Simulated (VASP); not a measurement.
# TiH2 (I4/mmm) in VASP: further runs

Aim: see how the results for TiH2 move with the level of theory and the settings. Levels: LDA, PBE. Tasks: density of states, equation of state.

Everything below comes from runs of VASP 6.6.1. Logs are shortened: lines on timing, memory, paths and dates and some standing lists are left out, and cuts for length are marked.

### 1 The crystal as given

It takes space group I4/mmm (No. 139, tetragonal). The conventional cell has a = 3.193 Å, b = 3.193 Å, c = 4.267 Å, α = 90.00°, β = 90.00°, γ = 90.00°. Ti (site symmetry 4/mmm) has 8 H at 1.92 Å as nearest neighbours. Around H (site symmetry -4m2) lie 4 Ti at 1.92 Å and 2 H at 2.13 Å.

### 2 Density of states, LDA

run.py reads:

```python
from ase.calculators.vasp import Vasp
from ase.dft.dos import DOS
from ase.io import read

atoms = read('POSCAR')
calc = Vasp(
    directory='calc',
    xc='lda',
    pp='LDA',
    setups='recommended',
    prec='Accurate',
    encut=520,
    ediff=1e-06,
    ismear=0,
    sigma=0.1,
    lreal=False,
    lasph=True,
    nelm=80,
    algo='Fast',
    isif=2,
    lwave=False,
    lcharg=False,
    lmaxmix=4,
    lorbit=11,
    kpts=[12, 12, 12],
    gamma=True,
)
atoms.calc = calc

print('energy (eV):', atoms.get_potential_energy())
print('free energy (eV):', atoms.get_potential_energy(force_consistent=True))
print('forces (eV/A):')
print(atoms.get_forces())
print('stress (eV/A^3, Voigt):', atoms.get_stress())
print('Fermi level (eV):', calc.get_fermi_level())
dos = DOS(calc, width=0.05, window=(-10, 10), npts=301)
print('E - E_F (eV), DOS (1/eV)')
for e, g in zip(dos.get_energies(), dos.get_dos()):
    print(f'{e:8.3f} {g:10.4f}')
```

POSCAR reads:

```
TiH2
1.0
   -1.5965000000      1.5965000000      2.1335000000
    1.5965000000     -1.5965000000      2.1335000000
    1.5965000000      1.5965000000     -2.1335000000
Ti H
1 2
Direct
    0.0000000000      0.0000000000      0.0000000000
    0.2500000000      0.7500000000      0.5000000000
    0.7500000000      0.2500000000      0.5000000000
```

Potentials or basis: VASP PAW LDA potentials, release 64 (Ti_sv, H).

Started as:

```sh
$ python run.py
```

The program printed:

```text
energy (eV): -17.32547192
free energy (eV): -17.32873833
forces (eV/A):
[[-0. -0.  0.]
 [-0.  0. -0.]
 [ 0. -0.  0.]]
stress (eV/A^3, Voigt): [ 0.05348126  0.05348126  0.05410891  0.         -0.         -0.        ]
Fermi level (eV): 7.45977051
E - E_F (eV), DOS (1/eV)
 -10.000     0.0054
  -9.933     0.1052
  -9.867     0.0953
  -9.800     0.0945
  -9.733     0.3023
  -9.667     0.1530
  -9.600     0.0057
  -9.533     0.0253
  -9.467     0.0453
  -9.400     0.0913
  -9.333     0.3551
  -9.267     0.2881
  -9.200     0.1206
  -9.133     0.1543
  -9.067     0.1895
  -9.000     0.1770
  -8.933     0.2913
  -8.867     0.0432
  -8.800     0.1305
  -8.733     0.0753
  -8.667     0.1836
  -8.600     0.4607
  -8.533     0.4575
  -8.467     0.3147
  -8.400     0.0762
  -8.333     0.3105
  -8.267     0.2648
  -8.200     0.3409
  -8.133     0.2831
  -8.067     0.0860
  -8.000     0.2198
  -7.933     0.1551
  -7.867     0.4752
  -7.800     0.6567
  -7.733     0.4879
  -7.667     0.3735
  -7.600     0.4643
  -7.533     0.5179
  -7.467     0.2278
  -7.400     0.3917
  -7.333     0.3030
  -7.267     0.2850
  -7.200     0.5845
  -7.133     0.9738
  -7.067     1.2127
  -7.000     0.4997
  -6.933     0.5382
  -6.867     0.5100
  -6.800     0.9653
  -6.733     0.5436
  -6.667     0.5101
  -6.600     0.6803
  -6.533     0.4472
  -6.467     0.8870
  -6.400     1.3105
  -6.333     0.6586
  -6.267     0.2843
  -6.200     0.7793
  -6.133     0.4074
  -6.067     0.8465
  -6.000     1.8132
  -5.933     1.4462
  -5.867     0.7440
  -5.800     0.3260
  -5.733     0.6201
  -5.667     0.6131
  -5.600     1.2281
  -5.533     0.8826
  -5.467     1.6567
  -5.400     2.5630
  -5.333     1.9100
  -5.267     2.2865
  -5.200     1.8314
  -5.133     1.3518
  -5.067     1.8717
  -5.000     2.2874
  -4.933     1.8010
  -4.867     1.0565
  -4.800     0.9866
  -4.733     1.0128
  -4.667     0.7979
  -4.600     1.0024
  -4.533     0.6067
  -4.467     0.3566
  -4.400     0.2130
  -4.333     0.3670
  -4.267     0.4001
  -4.200     0.4399
  -4.133     0.3872
  -4.067     0.2893
  -4.000     0.3057
  -3.933     0.2336
  -3.867     0.4253
  -3.800     0.0627
  -3.733     0.0216
  -3.667     0.1724
  -3.600     0.3139
  -3.533     0.1124
  -3.467     0.0732
  -3.400     0.2391
  -3.333     0.1035
  -3.267     0.0711
  -3.200     0.2895
  -3.133     0.2134
  -3.067     0.1123
  -3.000     0.0747
  -2.933     0.0758
  -2.867     0.0248
  -2.800     0.1085
  -2.733     0.2475
  -2.667     0.1458
  -2.600     0.3151
  -2.533     0.2933
  -2.467     0.3225
  -2.400     0.5034
  -2.333     0.4602
  -2.267     0.3072
  -2.200     0.3488
  -2.133     0.7586
  -2.067     0.6254
  -2.000     0.7333
  -1.933     0.5112
  -1.867     0.7051
  -1.800     0.7938
  -1.733     1.0344
  -1.667     0.8795
  -1.600     0.4770
  -1.533     0.9284
  -1.467     0.7657
  -1.400     0.3401
  -1.333     0.8420
  -1.267     1.3961
  -1.200     1.0863
  -1.133     0.6782
  -1.067     0.1141
  -1.000     0.5069
  -0.933     1.1300
  -0.867     0.9435
  -0.800     0.9143
  -0.733     0.7776
  -0.667     0.5861
  -0.600     0.5997
  -0.533     0.7750
  -0.467     1.1546
  -0.400     1.1332
  -0.333     0.8048
  -0.267     0.7722
  -0.200     1.3312
  -0.133     1.5895
  -0.067     1.7797
   0.000     1.0165
   0.067     1.1140
   0.133     2.3012
   0.200     1.8560
   0.267     1.4108
   0.333     1.0608
   0.400     1.2390
   0.467     1.5221
   0.533     1.1716
   0.600     1.1474
   0.667     1.5616
   0.733     1.4780
   0.800     2.1033
   0.867     1.9377
   0.933     1.8664
   1.000     2.6601
   1.067     1.8756
   1.133     1.4780
   1.200     1.8290
   1.267     2.0042
   1.333     2.0710
   1.400     2.2322
   1.467     1.4672
   1.533     1.3745
   1.600     1.8893
   1.667     1.2605
   1.733     1.3373
   1.800     2.1522
   1.867     3.7584
   1.933     3.6771
   2.000     2.2117
   2.067     2.9532
   2.133     3.0650
   2.200     2.8681
   2.267     3.1730
   2.333     2.9109
   2.400     2.1369
   2.467     1.5651
   2.533     1.7273
   2.600     1.4966
   2.667     1.0725
   2.733     0.6751
   2.800     1.3483
   2.867     1.1578
   2.933     1.2531
   3.000     0.8791
   3.067     0.9010
   3.133     0.8025
   3.200     0.8177
   3.267     0.6435
   3.333     0.8029
   3.400     0.6330
   3.467     0.3171
   3.533     0.7532
   3.600     0.7816
   3.667     0.3829
   3.733     0.1396
   3.800     0.0453
   3.867     0.0255
   3.933     0.0417
   4.000     0.0994
   4.067     0.1938
   4.133     0.1425
   4.200     0.5926
   4.267     0.9554
   4.333     1.2313
   4.400     0.7897
   4.467     0.6611
   4.533     0.8525
   4.600     0.9770
   4.667     1.2667
   4.733     0.6631
   4.800     0.9567
   4.867     0.8006
   4.933     1.0808
   5.000     0.8423
   5.067     0.6772
   5.133     0.7558
   5.200     0.8997
   5.267     1.2134
   5.333     1.2130
   5.400     1.0062
   5.467     1.3226
   5.533     1.2459
   5.600     0.7448
   5.667     0.9449
   5.733     0.5826
   5.800     0.5749
   5.867     0.5634
   5.933     0.6015
   6.000     0.6847
   6.067     0.1639
   6.133     0.0180
   6.200     0.0915
   6.267     0.2366
   6.333     0.1532
   6.400     0.1751
   6.467     0.4274
   6.533     0.3399
   6.600     0.3401
   6.667     0.1661
   6.733     0.0133
   6.800     0.1381
   6.867     0.2811
   6.933     0.0612
   7.000     0.0313
   7.067     0.0609
   7.133     0.0294
   7.200     0.0310
   7.267     0.1040
   7.333     0.1369
   7.400     0.3011
   7.467     0.2917
   7.533     0.1035
   7.600     0.0021
   7.667     0.0157
   7.733     0.0272
   7.800     0.0242
   7.867     0.0017
   7.933     0.0000
   8.000     0.0000
   8.067     0.0000
   8.133     0.0011
   8.200     0.0346
   8.267     0.0324
   8.333     0.0009
   8.400     0.0000
   8.467     0.0000
   8.533     0.0000
   8.600     0.0000
   8.667     0.0000
   8.733     0.0000
   8.800     0.0000
   8.867     0.0000
   8.933     0.0000
   9.000     0.0000
   9.067     0.0000
   9.133     0.0000
   9.200     0.0000
   9.267     0.0000
   9.333     0.0000
   9.400     0.0000
   9.467     0.0000
   9.533     0.0000
   9.600     0.0000
   9.667     0.0000
   9.733     0.0000
   9.800     0.0000
   9.867     0.0000
   9.933     0.0000
  10.000     0.0000
```

Run time: 87 s. Hardware: 1 thread of Intel Xeon Platinum 8488C (Sapphire Rapids), shared host; peak memory 0.16 GiB.

Results:

| Item | Value |
| --- | --- |
| Free energy | -17.3287 eV |
| Pressure | -8.6 GPa |
| Band gap on the k mesh | none (metal or under the smearing width) |
| Valence electrons inside the program's atomic spheres | Ti 10.33; H 0.58 |

Levels at points of the mesh, in eV from the Fermi level:
```
           k point  band 3  band 4  band 5  band 6  band 7  band 8  band 9  band 10  band 11
(0.00, 0.00, 0.00)  -32.97  -32.95  -10.35   -0.35   -0.35   -0.10    0.85     1.29     1.68
(0.50, 0.00, 0.00)  -33.04  -32.99   -7.14   -4.96   -0.36    0.06    2.19     2.39     7.04
(0.50, 0.50, 0.00)  -33.09  -33.07   -5.61   -5.26   -2.98    2.22    2.38     2.55     7.70
(0.50, 0.50, 0.50)  -33.13  -33.13   -6.13   -4.48   -2.91    2.39    2.42     2.42     7.13
```

States per cell in windows of 1 eV (zero at the Fermi level; states under -8 eV left out):
| from (eV) | total | Ti1_d | H2_s | H3_s | Ti1_p | Ti1_s | H2_p |
| --- | --- | --- | --- | --- | --- | --- | --- |
| -8.0 | 0.51 | 0.04 | 0.07 | 0.07 | 0.03 | 0.05 | 0.00 |
| -7.0 | 0.64 | 0.09 | 0.09 | 0.09 | 0.04 | 0.04 | 0.00 |
| -6.0 | 1.26 | 0.27 | 0.18 | 0.18 | 0.09 | 0.01 | 0.00 |
| -5.0 | 0.93 | 0.22 | 0.13 | 0.13 | 0.07 | 0.00 | 0.00 |
| -4.0 | 0.24 | 0.09 | 0.03 | 0.03 | 0.00 | 0.00 | 0.00 |
| -3.0 | 0.29 | 0.14 | 0.01 | 0.01 | 0.00 | 0.01 | 0.00 |
| -2.0 | 0.74 | 0.41 | 0.01 | 0.01 | 0.02 | 0.00 | 0.00 |
| -1.0 | 0.80 | 0.56 | 0.00 | 0.00 | 0.01 | 0.00 | 0.01 |
| 0.0 | 1.39 | 1.11 | 0.00 | 0.00 | 0.01 | 0.00 | 0.01 |
| 1.0 | 2.40 | 2.04 | 0.00 | 0.00 | 0.02 | 0.01 | 0.01 |
| 2.0 | 1.93 | 1.74 | 0.01 | 0.01 | 0.02 | 0.00 | 0.00 |
| 3.0 | 0.58 | 0.44 | 0.02 | 0.02 | 0.02 | 0.01 | 0.00 |
| 4.0 | 0.62 | 0.39 | 0.02 | 0.02 | 0.02 | 0.04 | 0.00 |
| 5.0 | 0.90 | 0.54 | 0.06 | 0.06 | 0.03 | 0.04 | 0.00 |
| 6.0 | 0.33 | 0.18 | 0.03 | 0.03 | 0.02 | 0.01 | 0.00 |
| 7.0 | 0.08 | 0.01 | 0.01 | 0.01 | 0.00 | 0.00 | 0.00 |

### 3 Equation of state, PBE, 7.03 Å³/atom

INCAR reads:

```
SYSTEM = TiH2
PREC = Accurate
ENCUT = 900
EDIFF = 1E-8
ISMEAR = -1
SIGMA = 0.05
LREAL = .FALSE.
LASPH = .TRUE.
NELM = 100
ALGO = Normal
ISIF = 2
LWAVE = .FALSE.
LCHARG = .FALSE.
GGA = PE
ADDGRID = .FALSE.
```

KPOINTS reads:

```
regular mesh
0
G
  15 15 15
  0 0 0
```

POSCAR reads:

```
TiH2
1.0
   -1.5803726348      1.5803726348      2.1119480214
    1.5803726348     -1.5803726348      2.1119480214
    1.5803726348      1.5803726348     -2.1119480214
Ti H
1 2
Direct
    0.0000000000      0.0000000000      0.0000000000
    0.2500000000      0.7500000000      0.5000000000
    0.7500000000      0.2500000000      0.5000000000
```

Potentials or basis: VASP PAW PBE potentials, release 64 (Ti_sv, H).

Started as:

```sh
$ cat potpaw_PBE.64/Ti_sv/POTCAR potpaw_PBE.64/H/POTCAR > POTCAR
$ mpirun -np 1 vasp_std > vasp.out
```

Run time: 2 min. Hardware: 1 thread of AMD EPYC 7R13 (Zen 3), shared host; peak memory 0.28 GiB.

The run converged. Its results:

- Free energy: -16.0813 eV
- Pressure: 3.6 GPa
- Band gap on the k mesh: none (metal or under the smearing width)

### 4 Equation of state, PBE, 7.47 Å³/atom

INCAR is that of step 3.

KPOINTS is that of step 3.

POSCAR reads:

```
TiH2
1.0
   -1.6123079588      1.6123079588      2.1546251362
    1.6123079588     -1.6123079588      2.1546251362
    1.6123079588      1.6123079588     -2.1546251362
Ti H
1 2
Direct
    0.0000000000      0.0000000000      0.0000000000
    0.2500000000      0.7500000000      0.5000000000
    0.7500000000      0.2500000000      0.5000000000
```

Started as:

```sh
$ cat potpaw_PBE.64/Ti_sv/POTCAR potpaw_PBE.64/H/POTCAR > POTCAR
$ mpirun -np 1 vasp_std > vasp.out
```

Run time: 2.1 min. Hardware: 1 thread of AMD EPYC 7R13 (Zen 3), shared host; peak memory 0.29 GiB.

It converged, with:

| Property | Result |
| --- | --- |
| Free energy | -16.0752 eV |
| Pressure | -4.7 GPa |
| Band gap on the k mesh | none (metal or under the smearing width) |

### 5 Equation of state, PBE, 7.03 Å³/atom

Changes to INCAR since step 4:

```diff
@@ -2,6 +2,6 @@
 PREC = Accurate
-ENCUT = 900
-EDIFF = 1E-8
+ENCUT = 250
+EDIFF = 1E-6
 ISMEAR = -1
-SIGMA = 0.05
+SIGMA = 0.15
 LREAL = .FALSE.
```

KPOINTS reads:

```
regular mesh
0
G
  4 4 4
  0 0 0
```

POSCAR reads:

```
TiH2
1.0
   -1.5803726348      1.5803726348      2.1119480214
    1.5803726348     -1.5803726348      2.1119480214
    1.5803726348      1.5803726348     -2.1119480214
Ti H
1 2
Direct
    0.0000000000      0.0000000000      0.0000000000
    0.2500000000      0.7500000000      0.5000000000
    0.7500000000      0.2500000000      0.5000000000
```

Started as:

```sh
$ cat potpaw_PBE.64/Ti_sv/POTCAR potpaw_PBE.64/H/POTCAR > POTCAR
$ mpirun -np 1 vasp_std > vasp.out
```

Wall time 2.5 s (1 thread of AMD EPYC 7R13 (Zen 3), shared host); peak memory 0.08 GiB.

The run converged, but a check on its numbers failed (symmetry, net force, bounds or a known fault of this set-up), so they aren't taken as properties of the crystal.

Caveat: the k mesh is coarse (spacing up to 0.70 Å⁻¹), so the values aren't converged; the cutoff lies under the usual one of these potentials, so the numbers hold a large basis-set error.

### 6 Equation of state, PBE, 7.47 Å³/atom

INCAR is that of step 5.

KPOINTS is that of step 5.

POSCAR reads:

```
TiH2
1.0
   -1.6123079588      1.6123079588      2.1546251362
    1.6123079588     -1.6123079588      2.1546251362
    1.6123079588      1.6123079588     -2.1546251362
Ti H
1 2
Direct
    0.0000000000      0.0000000000      0.0000000000
    0.2500000000      0.7500000000      0.5000000000
    0.7500000000      0.2500000000      0.5000000000
```

Potentials or basis: VASP PAW PBE potentials, release 64 (Ti_sv, H).

Started as:

```sh
$ cat potpaw_PBE.64/Ti_sv/POTCAR potpaw_PBE.64/H/POTCAR > POTCAR
$ mpirun -np 1 vasp_std > vasp.out
```

It took 2.3 s on 1 thread of AMD EPYC 7R13 (Zen 3), shared host; peak memory 0.08 GiB.

The run converged, but a check on its numbers failed (symmetry, net force, bounds or a known fault of this set-up), so they aren't taken as properties of the crystal.

Caveat: the k mesh is coarse (spacing up to 0.69 Å⁻¹), so the values aren't converged; the cutoff lies under the usual one of these potentials, so the numbers hold a large basis-set error.

### 7 Equation of state, PBE, 7.03 Å³/atom

Changes to INCAR since step 6:

```diff
@@ -2,3 +2,3 @@
 PREC = Accurate
-ENCUT = 250
+ENCUT = 300
 EDIFF = 1E-6
```

KPOINTS is that of step 6.

POSCAR reads:

```
TiH2
1.0
   -1.5803726348      1.5803726348      2.1119480214
    1.5803726348     -1.5803726348      2.1119480214
    1.5803726348      1.5803726348     -2.1119480214
Ti H
1 2
Direct
    0.0000000000      0.0000000000      0.0000000000
    0.2500000000      0.7500000000      0.5000000000
    0.7500000000      0.2500000000      0.5000000000
```

Started as:

```sh
$ cat potpaw_PBE.64/Ti_sv/POTCAR potpaw_PBE.64/H/POTCAR > POTCAR
$ mpirun -np 1 vasp_std > vasp.out
```

It took 2.7 s on 1 thread of AMD EPYC 7R13 (Zen 3), shared host; peak memory 0.08 GiB.

These settings aren't checked as converged: the numbers below hold their error.

What came out:

```yaml
Free_energy: -16.0748 eV
Band_gap_on_the_k_mesh: none (metal or under the smearing width)
```

Caveat: the k mesh is coarse (spacing up to 0.70 Å⁻¹), so the values aren't converged; the cutoff is under 1.25 times the usual one of these potentials, so pressure, stress and relaxed cells hold a basis-set (Pulay) error.

### 8 Equation of state, PBE, 7.47 Å³/atom

INCAR is that of step 7.

KPOINTS is that of step 7.

POSCAR reads:

```
TiH2
1.0
   -1.6123079588      1.6123079588      2.1546251362
    1.6123079588     -1.6123079588      2.1546251362
    1.6123079588      1.6123079588     -2.1546251362
Ti H
1 2
Direct
    0.0000000000      0.0000000000      0.0000000000
    0.2500000000      0.7500000000      0.5000000000
    0.7500000000      0.2500000000      0.5000000000
```

Started as:

```sh
$ cat potpaw_PBE.64/Ti_sv/POTCAR potpaw_PBE.64/H/POTCAR > POTCAR
$ mpirun -np 1 vasp_std > vasp.out
```

Wall time 2.6 s (1 thread of AMD EPYC 7R13 (Zen 3), shared host); peak memory 0.08 GiB.

These settings aren't checked as converged: the numbers below hold their error.

What came out:

* Free energy: -16.0736 eV
* Band gap on the k mesh: none (metal or under the smearing width)

Caveat: the k mesh is coarse (spacing up to 0.69 Å⁻¹), so the values aren't converged; the cutoff is under 1.25 times the usual one of these potentials, so pressure, stress and relaxed cells hold a basis-set (Pulay) error.

### 9 Equation of state, PBE, 7.03 Å³/atom

Changes to INCAR since step 8:

```diff
@@ -2,3 +2,3 @@
 PREC = Accurate
-ENCUT = 300
+ENCUT = 350
 EDIFF = 1E-6
```

KPOINTS is that of step 8.

POSCAR reads:

```
TiH2
1.0
   -1.5803726348      1.5803726348      2.1119480214
    1.5803726348     -1.5803726348      2.1119480214
    1.5803726348      1.5803726348     -2.1119480214
Ti H
1 2
Direct
    0.0000000000      0.0000000000      0.0000000000
    0.2500000000      0.7500000000      0.5000000000
    0.7500000000      0.2500000000      0.5000000000
```

Potentials or basis: VASP PAW PBE potentials, release 64 (Ti_sv, H).

Started as:

```sh
$ cat potpaw_PBE.64/Ti_sv/POTCAR potpaw_PBE.64/H/POTCAR > POTCAR
$ mpirun -np 1 vasp_std > vasp.out
```

Run time: 3.1 s. Hardware: 1 thread of AMD EPYC 7R13 (Zen 3), shared host; peak memory 0.09 GiB.

These settings aren't checked as converged: the numbers below hold their error.

What came out:

```yaml
Free_energy: -16.0851 eV
Pressure: 1.9 GPa
Band_gap_on_the_k_mesh: none (metal or under the smearing width)
```

Caveat: the k mesh is coarse (spacing up to 0.70 Å⁻¹), so the values aren't converged.

### 10 Equation of state, PBE, 7.47 Å³/atom

INCAR is that of step 9.

KPOINTS is that of step 9.

POSCAR reads:

```
TiH2
1.0
   -1.6123079588      1.6123079588      2.1546251362
    1.6123079588     -1.6123079588      2.1546251362
    1.6123079588      1.6123079588     -2.1546251362
Ti H
1 2
Direct
    0.0000000000      0.0000000000      0.0000000000
    0.2500000000      0.7500000000      0.5000000000
    0.7500000000      0.2500000000      0.5000000000
```

Started as:

```sh
$ cat potpaw_PBE.64/Ti_sv/POTCAR potpaw_PBE.64/H/POTCAR > POTCAR
$ mpirun -np 1 vasp_std > vasp.out
```

It took 3.1 s on 1 thread of AMD EPYC 7R13 (Zen 3), shared host; peak memory 0.09 GiB.

The run converged, but some of its settings lie outside the range that counts as converged, so its numbers aren't taken as properties of the crystal.

What came out:

| Property | Result |
| --- | --- |
| Free energy | -16.0823 eV |
| Pressure | -6.1 GPa |
| Band gap on the k mesh | none (metal or under the smearing width) |

Caveat: the k mesh is coarse (spacing up to 0.69 Å⁻¹), so the values aren't converged.

### 11 Equation of state, PBE, 7.03 Å³/atom

Changes to INCAR since step 10:

```diff
@@ -2,3 +2,3 @@
 PREC = Accurate
-ENCUT = 350
+ENCUT = 250
 EDIFF = 1E-6
```

KPOINTS reads:

```
regular mesh
0
G
  5 5 5
  0 0 0
```

POSCAR reads:

```
TiH2
1.0
   -1.5803726348      1.5803726348      2.1119480214
    1.5803726348     -1.5803726348      2.1119480214
    1.5803726348      1.5803726348     -2.1119480214
Ti H
1 2
Direct
    0.0000000000      0.0000000000      0.0000000000
    0.2500000000      0.7500000000      0.5000000000
    0.7500000000      0.2500000000      0.5000000000
```

Started as:

```sh
$ cat potpaw_PBE.64/Ti_sv/POTCAR potpaw_PBE.64/H/POTCAR > POTCAR
$ mpirun -np 1 vasp_std > vasp.out
```

It took 2.5 s on 1 thread of AMD EPYC 7R13 (Zen 3), shared host; peak memory 0.08 GiB.

The run converged, but a check on its numbers failed (symmetry, net force, bounds or a known fault of this set-up), so they aren't taken as properties of the crystal.

Caveat: the k mesh is coarse (spacing up to 0.56 Å⁻¹), so the values aren't converged; the cutoff lies under the usual one of these potentials, so the numbers hold a large basis-set error.

(Continued in part 2 of 7.)
